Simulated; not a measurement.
## Is this Ta₂C structure a true minimum?

It was relaxed at this level from a measured cell (COD).

Method: DFT PBE, scalar-relativistic, plane waves, PAW. Settings: cutoff 420 eV, Γ-centred mesh 18×18×10 on the computed 3-atom cell, Gaussian smearing of 0.10 eV; no spin polarisation.

The cell below (3 atoms, space group P-3m1 (No. 164)) is relaxed within its symmetry.

```
Ta C
1.0
     3.12188    0.00000    0.00000
    -1.56094    2.70363    0.00000
     0.00000    0.00000    4.96195
Ta C
2 1
Direct
  0.33333 0.66667 0.25273
  0.66667 0.33333 0.74727
  0.00000 0.00000 0.00000
```

For the test a repeat of it with 6 atoms (edges 3.12, 4.96, 5.41 Å) was strained at random (σ = 1.5 % a component), the atoms were moved at random (σ = 0.05 Å), and all was relaxed again on a coarse 8×4×4 mesh (in the run’s order of axes) with 0.20 eV smearing, with no symmetry imposed.

Spin–orbit coupling, which can matter for Ta, is left out.

Task: What happens?

Result: It returns, within 1 meV/atom of the unmoved cell on that mesh and with the same symmetry when read at 0.1 Å. No instability shows in this cell; modes of other wave vectors, which need another repeat, aren't tested.

Wall time of the runs, where recorded: PBE single point (6 atoms), 4.5 s; PBE cell relaxation (2 runs, 3 to 6 atoms), 57 to 68 s each. They ran on one thread of Intel Xeon Platinum 8488C (Sapphire Rapids). The times give a sense of scale, and aren't a controlled comparison. The hosts were shared, and the program was a development build.
